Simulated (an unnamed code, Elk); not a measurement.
## TiNi: Fourier components of the all-electron density

```
CELL_PARAMETERS angstrom
2.98807 0.00000 0.00000
0.00000 2.98807 0.00000
0.00000 0.00000 2.98807
ATOMIC_POSITIONS crystal
Ti 0.50000 0.50000 0.50000
Ni 0.00000 0.00000 0.00000
```

Atom numbers follow the list: Ti1, Ni2.

The cell is the one relaxed in the Materials Project (mp-571), not relaxed further here; entries there can be hypothetical.

Spin polarisation is left out, and whether a magnetic state lies lower isn't shown here.

Method: DFT, PBE, all-electron APW+lo, Dirac cores, scalar-relativistic bands in Elk 11.2.3 with local patches.

The runs use a Γ-centred 10×10×10 k mesh, Fermi–Dirac smearing of 0.0816 eV, R·Kmax = 8 on the mean sphere radius, lmax = 10, no spin polarisation; the unnamed code's LAPW agrees with Elk's plain run of this crystal in finding no gap (where the two part, Elk's levels and gaps are left out).

|F| is in electrons for the cell listed above (2 atoms), for atoms at rest (no thermal factor, no anomalous dispersion); h k l refer to that cell's reciprocal vectors, one member of each set of equal d and |F|.

```tsv
h k l	count	d (Å)	sin θ/λ (1/Å)	F modulus (e)
1 0 0	6	2.9881	0.167	6.48
0 1 -1	12	2.1129	0.237	35.55
1 1 -1	8	1.7252	0.290	5.47
2 0 0	6	1.4940	0.335	29.72
1 0 2	24	1.3363	0.374	4.85
1 1 2	24	1.2199	0.410	25.94
0 2 -2	12	1.0564	0.473	23.16
1 2 -2	24	0.9960	0.502	3.75
0 3 0	6	0.9960	0.502	3.77
3 0 -1	24	0.9449	0.529	21.07
3 1 1	24	0.9009	0.555	3.29
2 -2 2	8	0.8626	0.580	19.53
2 3 0	24	0.8287	0.603	2.88
1 -2 -3	48	0.7986	0.626	18.28
0 4 0	6	0.7470	0.669	?
2 -2 -3	24	0.7247	0.690	2.23
4 0 1	24	0.7247	0.690	2.25
4 1 -1	24	0.7043	0.710	16.46
3 3 0	12	0.7043	0.710	16.47
3 3 1	24	0.6855	0.729	1.99
2 4 0	24	0.6682	0.748	?
2 4 -1	48	0.6520	0.767	?
2 -3 3	24	0.6371	0.785	15.23
2 -4 -2	24	0.6099	0.820	14.72
3 4 0	24	0.5976	0.837	1.52
5 0 0	6	0.5976	0.837	1.53
3 -4 -1	48	0.5860	0.853	14.29
5 0 -1	24	0.5860	0.853	14.27
1 1 5	24	0.5751	0.869	1.43
3 -3 3	8	0.5751	0.869	1.41
```

Task: Fill in the row 0 4 0.

Result: |F| = 17.25 e.

Task: Fill in the row 2 4 0.

Result: |F| = 15.79 e.

Task: Fill in the row 2 4 -1.

Result: |F| = 1.80 e.

Task: What is F(000)?

Result: The number of electrons in the cell, 50.

Wall-clock with 2 atoms in the input: unnamed code, 31 s, on one thread (processor not recorded). Time covers all that its run computed. The unnamed code was a development build.
